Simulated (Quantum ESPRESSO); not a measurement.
# Cu2O (Pn-3m) in Quantum ESPRESSO: phonon dispersion with PBE

Aim: the phonon dispersion of Cu2O with PBE.

All numbers are computed with Quantum ESPRESSO 7.5; they aren't measurements. Logs are shortened: lines on timing, memory, paths and dates and some standing lists are left out, and cuts for length are marked.

**What was measured.**

From “Importance of surface oxygen vacancies for ultrafast hot carrier relaxation and transport in Cu2O”, 2021, arxiv:2103.03167, for a bulk crystal of Cu2O: band gap 2.17 eV (direct).

The results are compared with them further down.

**1. The structure**

Symmetry: Pn-3m, No. 224, cubic system. The conventional cell has a = 4.260 Å, b = 4.260 Å, c = 4.260 Å, α = 90.00°, β = 90.00°, γ = 90.00°. Around Cu (site symmetry -3m) lie 2 O at 1.84 Å. Around O (site symmetry -43m) lie 4 Cu at 1.84 Å.

[end of part 1 of 2]

The Quantum ESPRESSO run behind this took 97 min of wall time on 4 MPI ranks of AMD EPYC 7R43 (Zen 3). The host was shared with other jobs, which can slow a run.
